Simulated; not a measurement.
H2O on a (001) slab of MoS2 (R3m (No. 160)), 3 planes, outer planes S (top) and S (bottom), 1 a cell of 34.4 Å², relaxed and still whole (its atoms last):

```xyz
15
Lattice="6.3059 0.0000 0.0000 -3.1529 5.4611 0.0000 0.0000 0.0000 21.9754" Properties=species:S:1:pos:R:3 pbc="T T T"
S     3.1529    1.8204    8.0000
S     1.5765    4.5509    8.0000
S     0.0000    1.8204    8.0000
S    -1.5765    4.5509    8.0000
Mo    1.5771    0.9108    9.5701
Mo   -0.0016    3.6395    9.5686
Mo    4.7287    0.9132    9.5644
Mo    3.1545    3.6387    9.5690
S     3.1556    1.8188   11.1372
S     1.5762    4.5557   11.1292
S    -0.0026    1.8189   11.1361
S    -1.5764    4.5507   11.1383
O     1.6679    2.8274   14.0475
H     0.7795    2.6454   14.3938
H     1.5519    3.6302   13.5101
```

These are results of an electronic-structure code, DFT PBE+D3(BJ), scalar-relativistic, plane waves, PAW, not measurements. Cutoff 420 eV; k points 3×3×1 on the computed 15-atom cell (Γ-centred); Gaussian smearing, width 0.05 eV; no spin polarisation. The cell repeats along c with a dipole correction in the vacuum.

It binds with 0.17 eV a molecule against the clean slab and the free molecule (no zero-point or thermal terms); its shortest contact is H–S 2.56 Å. Take first-order desorption with no barrier to adsorption, no reaction on the face and an assumed prefactor of 10^13 s⁻¹.

Task: How long does a molecule stay at 573 K?

Result: τ = ν⁻¹·exp(E/k_BT) with k_BT = 0.0494 eV: E/k_BT = 3.4, so τ ≈ 3×10^-12 s. At about one hit a site a second (10⁻⁶ mbar) the coverage is near τ × 1 s⁻¹, so a layer needs more than atmospheric pressure.

Task: Where does its peak lie in a desorption experiment heated at 5 K/s?

Result: The peak obeys E/(k_B·T_p²) = (ν/β)·exp(−E/k_BT_p). Solving gives T_p ≈ 68 K (E/k_BT_p = 29.2). An error of 0.1 eV in E moves it by about 40 K, and larger molecules have larger prefactors, which lowers it.

Task: Is this physisorption or chemisorption?

Result: The tightest contact, H–S 2.55 Å, is 1.88 times the sum of covalent radii, and deformation and lateral interaction add up to -0.02 eV; under 0.01 e cross the plane between them. This is physisorption.

Wall-clock times, where recorded: PBE+D3(BJ) single point (3 runs, 3 to 15 atoms), 1.2 to 5.4 s each on 4 threads; PBE+D3(BJ) cell relaxation (3 atoms), 31 s on one thread; PBE+D3(BJ) relaxation (4 runs, 3 to 15 atoms), 11 s to 2.1 min each on 1 to 4 threads. They ran on Arm Neoverse V1 or Intel Xeon 6975P-C (Granite Rapids), where recorded. Launch command of the longest: `dft run input.yaml --threads 4 --pin off --max-ram 10240MiB --backend cpu --events-out ev --progress --plain --runs-dir out`. This isn't a like-for-like benchmark. Some hosts were shared with other jobs. The program was a development build.
